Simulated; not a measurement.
This is a relaxation of cell and atoms with the program on a 7-atom cell of ZnGa2Se4 (I-4) from a materials database; the level of theory is r2SCAN+rVV10. The starting cell comes from a relaxation with PBEsol.

```yaml
crystal:
  lattice:
    - [-2.753485076, 2.753485076, 5.4286381263]
    - [2.753485076, -2.753485076, 5.4286381263]
    - [2.753485076, 2.753485076, -5.4286381263]
  atoms:
    - { symbol: Zn, position: [0.5, 0.5, 0.0] }
    - { symbol: Ga, position: [0.25, 0.75, 0.5] }
    - { symbol: Ga, position: [0.0, 0.0, 0.0] }
    - { symbol: Se, position: [0.634242546, 0.1294228129, 0.032474954] }
    - { symbol: Se, position: [0.8705771871, 0.9030521411, 0.5048197332] }
    - { symbol: Se, position: [0.0969478589, 0.6017675921, 0.967525046] }
    - { symbol: Se, position: [0.3982324079, 0.365757454, 0.4951802668] }
kpoints:
  mp_grid: { grid: [6, 6, 6] }
hamiltonian:
  xc: r2scan
  dispersion: rvv10
scf:
  occupations: { method: fermi_dirac, width: 0.03 }
relax:
  f_tol: 0.01
  cell: {}
  max_steps: 120
```

The trajectory has 5 recorded frames, each with positions in Å and forces in eV/Å. The last, and any step after a large change of cell, is solved on a basis re-selected at its cell; pressure is positive in compression.

Step 1: energy 0.0 meV/atom from step 1, largest force component 0.128 eV/Å, pressure -0.08 GPa
```xyz
7
Lattice="-2.7535 2.7535 5.4286 2.7535 -2.7535 5.4286 2.7535 2.7535 -5.4286" Properties=species:S:1:pos:R:3:forces:R:3 pbc="T T T"
Zn    0.0000    0.0000    5.4286    0.0000    0.0000    0.0000
Ga    2.7535    0.0000    2.7143    0.0000    0.0000    0.0000
Ga    0.0000    0.0000    0.0000    0.0000    0.0000    0.0000
Se   -1.3006    1.4794    3.9694   -0.1276   -0.0426    0.0591
Se    1.4794    1.3006    6.8879   -0.0426    0.1276   -0.0591
Se    4.0541    1.2741   -1.4593    0.1276    0.0426    0.0591
Se    1.2741    1.4529    1.4593    0.0426   -0.1276   -0.0591
```

Question: Estimate where the relaxation ends.

Answer:
Step 2: energy -0.3 meV/atom from step 1, largest force component 0.074 eV/Å, pressure -0.31 GPa
```xyz
7
Lattice="-2.7710 2.7710 5.4663 2.7710 -2.7710 5.4663 2.7710 2.7710 -5.4663" Properties=species:S:1:pos:R:3:forces:R:3 pbc="T T T"
Zn    0.0000    0.0000    5.4663    0.0000    0.0000    0.0000
Ga    2.7710    0.0000    2.7332    0.0000    0.0000    0.0000
Ga    0.0000    0.0000    0.0000    0.0000    0.0000    0.0000
Se   -1.3417    1.4632    4.0243    0.0203    0.0275   -0.0737
Se    1.4632    1.3417    6.9083    0.0275   -0.0203    0.0737
Se    4.1127    1.3078   -1.4420   -0.0203   -0.0275   -0.0737
Se    1.3078    1.4293    1.4420   -0.0275    0.0203    0.0737
```

Step 3: energy -1.1 meV/atom from step 1, largest force component 0.012 eV/Å, pressure +0.08 GPa
```xyz
7
Lattice="-2.7608 2.7608 5.4396 2.7608 -2.7608 5.4396 2.7608 2.7608 -5.4396" Properties=species:S:1:pos:R:3:forces:R:3 pbc="T T T"
Zn    0.0000    0.0000    5.4396    0.0000    0.0000    0.0000
Ga    2.7608    0.0000    2.7198    0.0000    0.0000    0.0000
Ga    0.0000    0.0000    0.0000    0.0000    0.0000    0.0000
Se   -1.3264    1.4690    3.9904    0.0115    0.0071   -0.0009
Se    1.4690    1.3264    6.8887    0.0071   -0.0115    0.0009
Se    4.0872    1.2918   -1.4491   -0.0115   -0.0071   -0.0009
Se    1.2918    1.4344    1.4491   -0.0071    0.0115    0.0009
```

Step 4: energy -1.1 meV/atom from step 1, largest force component 0.001 eV/Å, pressure +0.01 GPa
```xyz
7
Lattice="-2.7619 2.7619 5.4387 2.7619 -2.7619 5.4387 2.7619 2.7619 -5.4387" Properties=species:S:1:pos:R:3:forces:R:3 pbc="T T T"
Zn    0.0000    0.0000    5.4387    0.0000    0.0000    0.0000
Ga    2.7619    0.0000    2.7194    0.0000    0.0000    0.0000
Ga    0.0000    0.0000    0.0000    0.0000    0.0000    0.0000
Se   -1.3260    1.4702    3.9896    0.0000    0.0012   -0.0008
Se    1.4702    1.3260    6.8878    0.0012    0.0000    0.0008
Se    4.0879    1.2917   -1.4491    0.0000   -0.0012   -0.0008
Se    1.2917    1.4359    1.4491   -0.0012    0.0000    0.0008
```

Step 5: energy -1.1 meV/atom from step 1, largest force component 0.001 eV/Å, pressure +0.01 GPa
```xyz
7
Lattice="-2.7619 2.7619 5.4387 2.7619 -2.7619 5.4387 2.7619 2.7619 -5.4387" Properties=species:S:1:pos:R:3:forces:R:3 pbc="T T T"
Zn    0.0000    0.0000    5.4387    0.0000    0.0000    0.0000
Ga    2.7619    0.0000    2.7194    0.0000    0.0000    0.0000
Ga    0.0000    0.0000    0.0000    0.0000    0.0000    0.0000
Se   -1.3260    1.4702    3.9896    0.0000    0.0012   -0.0008
Se    1.4702    1.3260    6.8878    0.0012    0.0000    0.0008
Se    4.0879    1.2917   -1.4491    0.0000   -0.0012   -0.0008
Se    1.2917    1.4359    1.4491   -0.0012    0.0000    0.0008
```

In 4 steps the volume changed by +0.8 %; between the first SCF and the last, each on a basis chosen for its cell, the energy fell by 1.1 meV an atom. At the end: space group I-4 (No. 82), tetragonal; a = 5.524 Å, c = 10.877 Å in the conventional setting, 23.71 Å³ an atom. Zn is surrounded by 4 Se at 2.45 Å; Ga is surrounded by 4 Se at 2.42 Å; Ga is surrounded by 4 Se at 2.41 Å; Se is surrounded by 2 Ga at 2.41–2.42 Å and 1 Zn at 2.45 Å.

Run as `dft run input.yaml --threads 4 --pin off --max-ram 4608MiB --backend cpu --events-out ev --progress --plain --runs-dir out`. Wall time 110 s on 4 threads of Arm Neoverse V1, with other jobs on the host; peak host memory 1.5 GiB.

The values are computed, spin-unpolarised, and not measurements.
